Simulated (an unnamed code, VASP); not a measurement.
# Cross-check of Si54BC54 (start site: B_i (void)) between VASP and the unnamed code, part 2 of 2

Wanted: the spread between two codes on one cell, functional and k mesh. Of the first pair: The structure shown is the start of the unnamed-code relaxation below; VASP solves that cell, so the two are compared at the walk's first step.

VASP 6.6.1 and the unnamed code.

So far: Starting point; the unnamed code: relaxation, r2SCAN.

**3. VASP: single point, r2SCAN, start cell, pair 1**

Level of this step: r2SCAN, spin-polarised from a ferromagnetic start; plane waves and PAW (Si, C, B) (VASP).

The same cell, functional and mesh now go to VASP, with its own data sets.

Lines of VASP's logs that name or quote its potential files are left out.

File INCAR:

```
SYSTEM = Si54BC54
PREC = Accurate
ENCUT = 580
EDIFF = 1E-06
NELM = 200
ISMEAR = 0
SIGMA = 0.01
LREAL = Auto
ALGO = Normal
METAGGA = R2SCAN
LASPH = .TRUE.
NELECT = 433
NBANDS = 292
ISPIN = 2
MAGMOM = 0 0 0 0 0.01 0 0 -0 0 0 0.01 0 0 0 -0 0 -0 0 -0 0 -0 0 0 0 0 0 0 -0 0.01 0 -0 -0 -0 -0 0 -0 0 0 0 0 0 -0 0 0 0 0 -0 0 0 0 0 -0 -0 0 0 0.02 0 -0 0.01 0 0 0.02 -0 -0 0.01 -0 0 -0 -0 0 0 -0 0 0 -0 0 0 -0 0 0.02 0 0.01 0.02 -0 0 0 -0 0 0 0 0 0 0 -0 0.01 -0 0 -0 0 0.01 0.02 0 0 -0 -0 0.01 0.02 -0 0.19
LORBIT = 11
LWAVE = .FALSE.
LCHARG = .FALSE.
ISIF = 2
ISYM = 0
NUPDOWN = 1
GGA_COMPAT = .FALSE.
LMIXTAU = .TRUE.
```

File POSCAR:

```
Si54BC54
1.0
    9.2359949282      0.0000000000      0.0000000000
   -4.6179974641      7.9986062370      0.0000000000
    0.0000000000      0.0000000000     15.1078644027
Si C B
54 54 1
Direct
    0.1148540350      0.2202756265      0.8317291356
    0.2251509532      0.1106096455      0.3356508150
    0.2206632059      0.1051605711      0.6670287561
    0.1116376297      0.2216119843      0.1632467657
    0.0018120810      0.0055453411      0.5011326418
[... 2 atom lines left out ...]
    0.2160110075      0.4410579663      0.3326538329
    0.2178423126      0.4410020815      0.6687347550
[... 1 atom line left out ...]
    0.0039592468      0.3319338296      0.4982086680
[... 2 atom lines left out ...]
    0.2266068567      0.7834406163      0.3340163683
[... 2 atom lines left out ...]
    0.9938077577      0.6643086111      0.4996819404
[... 2 atom lines left out ...]
    0.5507506755      0.1118362342      0.3338943788
[... 2 atom lines left out ...]
    0.3337290607      0.0028332436      0.5026057818
[... 2 atom lines left out ...]
    0.5550076412      0.4461561045      0.3360506068
[... 2 atom lines left out ...]
    0.3386273164      0.3333005677      0.5003655579
[... 2 atom lines left out ...]
    0.5602290340      0.7824970769      0.3346314122
[... 2 atom lines left out ...]
    0.3381122183      0.6689074123      0.4975909764
[... 2 atom lines left out ...]
    0.8912453267      0.1114384148      0.3299645051
    0.8896906064      0.1168289790      0.6660457581
[... 1 atom line left out ...]
    0.6714193551      0.0010324299      0.5017090303
[... 2 atom lines left out ...]
    0.8826949873      0.4408920624      0.3326360938
[... 2 atom lines left out ...]
    0.6642349148      0.3370974792      0.4995584948
[... 2 atom lines left out ...]
    0.8845566750      0.7787334212      0.3344172853
[... 2 atom lines left out ...]
    0.6625536971      0.6686841234      0.4996307750
[... 2 atom lines left out ...]
    0.0047169863      0.0050833856      0.3729736282
    0.1058146494      0.2224290017      0.7082054561
    0.2225416284      0.1058654439      0.2079274023
    0.2205861794      0.1155180006      0.5415301450
[... 2 atom lines left out ...]
    0.0004619858      0.3281764250      0.3741571177
[... 1 atom line left out ...]
    0.2241989863      0.4503260810      0.2089501147
    0.2165455662      0.4409984559      0.5428635565
[... 2 atom lines left out ...]
    0.0019442460      0.6670289600      0.3774901500
[... 2 atom lines left out ...]
    0.2188743044      0.7797015899      0.5398040241
[... 2 atom lines left out ...]
    0.3390363410      0.0030175257      0.3757182252
[... 2 atom lines left out ...]
    0.5602879185      0.1112073746      0.5398701486
[... 2 atom lines left out ...]
    0.3284989322      0.3332856902      0.3728491897
[... 2 atom lines left out ...]
    0.5592552963      0.4502798229      0.5426146794
[... 2 atom lines left out ...]
    0.3373664456      0.6659043891      0.3724940104
[... 2 atom lines left out ...]
    0.5557096729      0.7816448034      0.5391666739
[... 2 atom lines left out ...]
    0.6667106386      0.0041758525      0.3764892144
[... 1 atom line left out ...]
    0.8898033584      0.1062233813      0.2082000418
    0.8845680828      0.1072764397      0.5393669670
[... 2 atom lines left out ...]
    0.6723548082      0.3384217100      0.3744052004
[... 2 atom lines left out ...]
    0.8907808276      0.4489433401      0.5438158419
[... 2 atom lines left out ...]
    0.6628119426      0.6689769244      0.3740896032
[... 2 atom lines left out ...]
    0.8844263067      0.7791147377      0.5423109966
[... 1 atom line left out ...]
    0.1081004039      0.2251601025      0.4360313162
```

File KPOINTS:

```
Points of the shifted mesh
1
Reciprocal
 0.2500000000  0.2500000000  0.2500000000 1
```

PAW data sets: Si, C and B (PBE family, release 64).

Launch:

```bash
$ export OMP_NUM_THREADS=3
$ mpirun -np 1 vasp_std
```

Numbers of over 12 decimals in the logs are rounded to 6 here.

The log of the run:

```text
[banner, memory and clock lines left out]
running    1 mpi-ranks, on    1 nodes
[...]
Offloading initialized ...    1 GPUs detected
[...]
|                                                                             |
|               ----> ADVICE to this user running VASP <----                  |
|                                                                             |
|     You enforced a specific xc type in the INCAR file but a different       |
|     [... a line on the potential file left out ...]
|     I HOPE YOU KNOW WHAT YOU ARE DOING!                                     |
|                                                                             |

 LDA part: xc-table for (None), standard interpolation
 POSCAR, INCAR and KPOINTS ok, starting setup
[...]
entering main loop
       N       E                     dE             d eps       ncg     rms          rms(c)
DAV:   1     0.122148795224E+04    0.12215E+04   -0.21805E+05  1168   0.151E+03
DAV:   2    -0.105593307196E+04   -0.22774E+04   -0.21593E+04  1432   0.259E+02
DAV:   3    -0.121695103210E+04   -0.16102E+03   -0.15923E+03  1424   0.640E+01
DAV:   4    -0.122064155941E+04   -0.36905E+01   -0.36731E+01  1408   0.105E+01
DAV:   5    -0.122074876322E+04   -0.10720E+00   -0.10702E+00  1424   0.168E+00BRMIX: very serious problems
 the old and the new charge density differ
 old charge density:   435.00000 new  433.00000
    0.674E+01
DAV:   6    -0.105959674996E+04    0.16115E+03   -0.23753E+02  1360   0.217E+01    0.376E+01
DAV:   7    -0.106158925668E+04   -0.19925E+01   -0.39940E+01  1456   0.939E+00    0.166E+01
DAV:   8    -0.106208505108E+04   -0.49579E+00   -0.24551E+00  1360   0.279E+00    0.387E+00
DAV:   9    -0.106210199749E+04   -0.16946E-01   -0.39322E-01  1368   0.116E+00    0.119E+00
[...]
DAV:  14    -0.106210729710E+04   -0.31727E-04   -0.86454E-05  1352   0.162E-02    0.210E-02
DAV:  15    -0.106210729915E+04   -0.20456E-05   -0.14471E-05  1368   0.763E-03    0.122E-02
DAV:  16    -0.106210729875E+04    0.40084E-06   -0.22891E-06   936   0.358E-03
   1 F= -.10621073E+04 E0= -.10621073E+04  d E =-.560216E-41  mag=     0.9966
```

OUTCAR, selected parts (step 3):

```text
  energy  without entropy=    -1062.1072987458  energy(sigma->0) =    -1062.10729875

 magnetization (x)
# of ion       s       p       d       tot
------------------------------------------
    1       -0.000  -0.000   0.000  -0.000
    2        0.001   0.000   0.000   0.001
    3        0.000   0.004   0.000   0.004
    4        0.000   0.000   0.000   0.000
    5        0.002  -0.004   0.000  -0.003
    6       -0.000  -0.000   0.000  -0.000
[...]
107        0.004   0.018   0.000   0.021
  108        0.000   0.000   0.000   0.000
  109        0.165   0.103   0.000   0.267
--------------------------------------------------
tot          0.221   0.411   0.000   0.631
```

The run ends at a pressure of -2.16 GPa, with forces up to 5.3 eV/Å.

**4. Comparison**

Known differences besides the potentials themselves: VASP starts from the moments at which the unnamed code ended; VASP keeps PBE cores, the unnamed code makes them for the functional; fixed occupations in the unnamed code, narrow Gaussian smearing in VASP; the cutoff is 500 eV in the unnamed code and 580 eV in VASP (PREC = Accurate, projectors in real space). Total energies have different zeros and are not compared.

Forces on 9 of the 109 atoms, those with the largest forces and the largest differences (eV/Å; atoms numbered as in POSCAR):

```
atom         unnamed x, y, z            VASP x, y, z
 Si2   1.635, -1.154, -3.431   1.629, -1.149, -3.418
 Si5   -0.042, -2.904, 1.484   -0.039, -2.900, 1.489
 Si8    0.830, 3.345, -2.435    0.828, 3.328, -2.428
Si11    -3.922, 1.507, 3.327    -3.913, 1.500, 3.316
Si12  -0.468, -2.724, -0.249  -0.469, -2.713, -0.246
Si38  -2.395, -1.686, -1.566  -2.383, -1.677, -1.560
Si41  -1.674, -0.249, -1.435  -1.663, -0.244, -1.425
 C82   -1.777, -0.216, 0.726   -1.773, -0.219, 0.709
B109   0.829, -0.185, -4.316   0.825, -0.184, -4.315
```

The forces differ by 5.2 meV/Å r.m.s., which is 0.5 % of the r.m.s. force of 1.080 eV/Å (both taken over all components). Moments aren't recorded for both runs of this pair, so they may hold unlike magnetic states. The cell carries a charge of +2 e against a uniform background, so its pressure also hangs on how the neutralising background is counted, and in a defect's cell a gap may be the spacing between its levels.

**5. The unnamed code: relaxation, r2SCAN**

This run makes the geometry at which the two programs are then compared.

The structure compared here is the end of the unnamed-code relaxation.

This is the run of step 2 again, met here at its other cell.

**6. VASP: single point, r2SCAN, relaxed atoms in a fixed cell, pair 2**

The same cell, functional and mesh now go to VASP, with its own data sets.

INCAR is that of step 3.

File POSCAR:

```
Si54BC54
1.0
    9.2359949308     -0.0000000029      0.0000000000
   -4.6179974629      7.9986062407      0.0000000000
    0.0000000000      0.0000000000     15.1078644000
Si C B
54 54 1
Direct
    0.1115497149      0.2220046020      0.8338451343
    0.2297014876      0.1038539061      0.3268560163
    0.2226702718      0.1109137262      0.6691628638
    0.1110587129      0.2224962664      0.1650884111
    0.0004734460      0.0023330319      0.5052555360
[... 2 atom lines left out ...]
    0.2305756841      0.4620103167      0.3266862995
    0.2227015605      0.4454743473      0.6691888548
[... 1 atom line left out ...]
    0.0004596028      0.3332046768      0.5053266935
[... 2 atom lines left out ...]
    0.2219109320      0.7787095373      0.3324150979
[... 2 atom lines left out ...]
    0.0000838654      0.6675170042      0.5016549745
[... 2 atom lines left out ...]
    0.5548628829      0.1116615113      0.3324152635
[... 2 atom lines left out ...]
    0.3333352291      0.0003725839      0.5020578313
[... 2 atom lines left out ...]
    0.5568365471      0.4459551591      0.3319674414
[... 2 atom lines left out ...]
    0.3313166573      0.3332228434      0.5052370829
[... 5 atom lines left out ...]
    0.3333880369      0.6680901306      0.5021269082
[... 2 atom lines left out ...]
    0.8715932155      0.1030423840      0.3266737004
    0.8881120083      0.1109094204      0.6691847937
[... 1 atom line left out ...]
    0.6656145279      0.0002793065      0.5021286102
[... 2 atom lines left out ...]
    0.8877495040      0.4457937733      0.3319541261
[... 2 atom lines left out ...]
    0.6661607998      0.3335975360      0.5016513488
[... 2 atom lines left out ...]
    0.8876320040      0.7767357352      0.3319725414
[... 2 atom lines left out ...]
    0.6661927250      0.6674879589      0.5016832552
[... 2 atom lines left out ...]
    0.0063784073      0.0143418843      0.3762630252
    0.1113623950      0.2222169744      0.7089605049
    0.2224280806      0.1110647753      0.2062284831
    0.2230586152      0.1106828849      0.5437829837
[... 2 atom lines left out ...]
    0.0061096643      0.3275309137      0.3765021092
[... 1 atom line left out ...]
    0.2226460542      0.4460789792      0.2061233308
    0.2230808552      0.4470799956      0.5438844478
[... 2 atom lines left out ...]
    0.0003097217      0.6679818195      0.3752837393
[... 2 atom lines left out ...]
    0.2221268050      0.7783377753      0.5422393727
[... 2 atom lines left out ...]
    0.3340601140      0.9995450365      0.3756476251
[... 5 atom lines left out ...]
    0.3192430152      0.3272375645      0.3762105734
[... 1 atom line left out ...]
    0.5539509743      0.4440959532      0.2085879354
    0.5554341835      0.4447914085      0.5422395208
[... 2 atom lines left out ...]
    0.3343489690      0.6708232763      0.3757192683
[... 5 atom lines left out ...]
    0.6628216063      0.9992763068      0.3757180434
[... 1 atom line left out ...]
    0.8874817998      0.1109129493      0.2061250062
    0.8866276271      0.1105730414      0.5438863869
[... 2 atom lines left out ...]
    0.6656054284      0.3332861673      0.3752803149
[... 1 atom line left out ...]
    0.8893700806      0.4441695814      0.2085489791
    0.8886257685      0.4450588324      0.5421675719
[... 2 atom lines left out ...]
    0.6655271323      0.6680854062      0.3753479682
[... 1 atom line left out ...]
    0.8894181012      0.7795580546      0.2085929025
    0.8889011842      0.7782446071      0.5422575215
[... 1 atom line left out ...]
    0.1100747054      0.2234739733      0.3922314421
```

KPOINTS is that of step 3.

The log of the run:

```text
[banner, memory and clock lines left out]
running    1 mpi-ranks, on    1 nodes
[...]
Offloading initialized ...    1 GPUs detected
[...]
[... a notice as in an earlier step ...]

 LDA part: xc-table for (None), standard interpolation
 POSCAR, INCAR and KPOINTS ok, starting setup
[...]
entering main loop
       N       E                     dE             d eps       ncg     rms          rms(c)
DAV:   1     0.121862694202E+04    0.12186E+04   -0.21805E+05  1168   0.151E+03
DAV:   2    -0.106322822368E+04   -0.22819E+04   -0.21618E+04  1432   0.259E+02
DAV:   3    -0.122379400343E+04   -0.16057E+03   -0.15892E+03  1424   0.640E+01
DAV:   4    -0.122743413965E+04   -0.36401E+01   -0.36233E+01  1416   0.105E+01
DAV:   5    -0.122753857573E+04   -0.10444E+00   -0.10425E+00  1416   0.167E+00BRMIX: very serious problems
 the old and the new charge density differ
 old charge density:   435.00000 new  433.00000
    0.672E+01
DAV:   6    -0.106666695822E+04    0.16087E+03   -0.24002E+02  1360   0.215E+01    0.375E+01
DAV:   7    -0.106838762309E+04   -0.17207E+01   -0.36921E+01  1448   0.886E+00    0.164E+01
DAV:   8    -0.106889992848E+04   -0.51231E+00   -0.19996E+00  1376   0.251E+00    0.345E+00
DAV:   9    -0.106893272619E+04   -0.32798E-01   -0.25396E-01  1360   0.939E-01    0.112E+00
[...]
DAV:  15    -0.106893493368E+04   -0.72526E-05   -0.17558E-05  1504   0.823E-03    0.117E-02
DAV:  16    -0.106893493147E+04    0.22117E-05   -0.25706E-06   984   0.331E-03    0.450E-03
DAV:  17    -0.106893493220E+04   -0.72868E-06   -0.55961E-07   760   0.149E-03
   1 F= -.10689349E+04 E0= -.10689349E+04  d E =-.195281E-14  mag=     0.9978
```

OUTCAR, selected parts (step 6):

```text
  energy  without entropy=    -1068.9349321982  energy(sigma->0) =    -1068.93493220

 magnetization (x)
# of ion       s       p       d       tot
------------------------------------------
    1        0.000   0.000   0.000   0.000
    2       -0.000  -0.001   0.000  -0.001
    3       -0.000   0.000   0.000   0.000
    4        0.000  -0.000   0.000   0.000
    5        0.003   0.000   0.000   0.003
    6        0.000   0.000   0.000   0.000
[...]
107        0.004   0.015   0.000   0.019
  108       -0.000  -0.000   0.000  -0.000
  109        0.063   0.232   0.000   0.295
--------------------------------------------------
tot          0.109   0.393   0.000   0.501
```

The run ends at a pressure of -3.32 GPa, with forces up to 0.029 eV/Å.

**7. Comparison**

What differs besides the data sets and the points named for the pairs above, as far as they apply: site moments are counted in spheres of each program's own size. Total energies have different zeros and are not compared.

Both answers:

```
                             quantity  unnamed  VASP  difference
total moment, fixed by the input (μB)    1.00  1.00        0.00
                  moment on B109 (μB)    0.19  0.29       -0.10
```

The largest component of a force difference here is 28 meV/Å. The cell carries a charge of +2 e against a uniform background, so its pressure also hangs on how the neutralising background is counted, and in a defect's cell a gap may be the spacing between its levels.

**8. What came out**

```yaml
r_m_s_force_difference_single_point_r2scan_start_cell_pair_1: 0.48 % of the r.m.s. force
difference_in_moment_on_b109_single_point_r2scan_relaxed_atoms_in_a_fixed_cell_pair_2: -0.10 μB
```

The r.m.s. force difference is 0.48 % of the r.m.s. force (single point, r2SCAN, start cell, pair 1), within the 3 % picked in this series as the mark of a large difference. How closely two codes agree says nothing of how well the functional describes the real material.

[Lines on the potential files, build, host, timing and source positions are cut from VASP's logs without a mark.]

[Logs are printed without paths, hosts, clocks, repeated set-up lines and the standing remarks that a program may print on its own settings, such as how far it seeks lower states.]

[Hosts, paths, dates, database ids (printed as entryN), source tags and the programs' standing remarks are cut or masked in the printed files.]

[VASP runs that did not converge can be left out without a line of their own.]
